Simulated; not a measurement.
Crystal: SnS.

```xyz
4
Lattice="2.0740 -5.7400 0.0000 2.0740 5.7400 0.0000 0.0000 0.0000 4.1770" Properties=species:S:1:pos:R:3 pbc="T T T"
Sn    2.0740    4.3624    3.1327
Sn    2.0740   -4.3624    1.0442
S     2.0740    1.7335    3.1327
S     2.0740   -1.7335    1.0442
```

Measurements of this composition are mostly on another form, of space group No. 62.

```yaml
Program: an electronic-structure code
Task: relaxation of cell and atoms
Functional: revPBE
Dispersion: D3(BJ)
Potentials_or_basis: built-in PAW
Cutoff: "420 eV (not typed: the program's choice for these potentials)"
k_mesh: 7 × 7 × 7
Occupations: fermi-dirac, width 0.05 eV
Spin: no spin polarisation
```

At the start: volume 24.86 Å³/atom.

Q: Where does the relaxation end?

A: It ends after 8 steps and the volume is 22.82 Å³/atom (-8.2 %); space group Cmcm (No. 63, to 0.05 Å).

Step by step:
| step | energy change (eV) | largest force (eV/Å) | volume (Å³) |
| --- | --- | --- | --- |
| 1 | 0.0000 | 0.3931 | 99.45 |
| 2 | -0.0327 | 0.5543 | 87.55 |
| 3 | -0.1170 | 0.1233 | 90.44 |
| 4 | -0.1185 | 0.0613 | 93.25 |
| 5 | -0.1251 | 0.0283 | 91.47 |
| 6 | -0.1253 | 0.0065 | 91.26 |
| 7 | -0.1253 | 0.0054 | 91.27 |
| 8 | -0.1237 | 0.0051 | 91.27 |

Final structure:
```yaml
crystal:
  lattice:
    - [2.01643, -5.60629, 0.00000]
    - [2.01643, 5.60629, 0.00000]
    - [0.00000, 0.00000, 4.03679]
  atoms:
    - { symbol: Sn, position: [0.12135, 0.87865, 0.75000] }
    - { symbol: Sn, position: [0.87865, 0.12135, 0.25000] }
    - { symbol: S, position: [0.35312, 0.64688, 0.75000] }
    - { symbol: S, position: [0.64688, 0.35312, 0.25000] }
```

Caveat: the plane-wave basis is chosen anew once the cell has moved, so the energies of steps on either side of that aren't comparable; the PAW data sets come from PBE, with cores solved anew for the run's functional, which leaves a small shift of forces and pressure.

The revPBE+D3(BJ) cell relaxation behind this (4 atoms in its input) took 40 s of wall time on 2 threads of Intel Xeon at 2.7 GHz, with a peak memory of 0.51 GiB. The command was `dft run input.yaml --threads 2 --pin off --max-ram 5632MiB --backend cpu --events-out ev --progress --plain --runs-dir out`. The host was shared with other jobs. The program was a development build.
